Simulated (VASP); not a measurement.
**TaRu in VASP: the effect of functional**

TaRu, a slab with vacuum:

```
Ta Ru
1.0
     3.18700    0.00000    0.00000
     0.00000    3.18700    0.00000
     0.00000    0.00000   26.15450
Ta Ru
4 4
Direct
  0.50000 0.50000 0.28676
  0.50000 0.50000 0.40861
  0.50000 0.50000 0.53046
  0.50000 0.50000 0.65232
  0.00000 0.00000 0.34768
  0.00000 0.00000 0.46954
  0.00000 0.00000 0.59139
  0.00000 0.00000 0.71324
```

Alike in all runs:

* Program: VASP 6.6.1
* Task: work function
* Cutoff: 520 eV
* k mesh: 6 × 6 × 1
* Occupations: fermi-dirac, width 0.05 eV
* Spin: no spin polarisation

```tsv
functional	potentials or basis	largest force (eV/Å)	work function (eV)
LDA	VASP PAW LDA potentials, release 64 (Ta_pv, Ru_pv)	?	?
PBE	VASP PAW PBE potentials, release 64 (Ta_pv, Ru_pv)	2.80	4.07
PBEsol	VASP PAW PBE potentials, release 64 (Ta_pv, Ru_pv)	3.25	4.18
RPBE	VASP PAW PBE potentials, release 64 (Ta_pv, Ru_pv)	2.72	3.88
revPBE	VASP PAW PBE potentials, release 64 (Ta_pv, Ru_pv)	2.71	3.90
BLYP	VASP PAW PBE potentials, release 64 (Ta_pv, Ru_pv)	2.88	3.87
PW91	VASP PAW PBE potentials, release 64 (Ta_pv, Ru_pv)	2.78	4.12
```

Task: What does the run with functional LDA give?

Result: Largest force 3.53 eV/Å; work function 4.46 eV.

Caveats: the PAW data sets were made with another functional, which shifts forces and pressure a little (some runs).

Time and hardware: 7 timed runs behind this took 4.5 to 11 min of wall time each (median 5.2 min), on one MPI rank of AMD EPYC 9R45 (Zen 5). Launch command: `mpirun -np 1 vasp_std > vasp.out`. The hosts were shared with other jobs, which can slow a run.
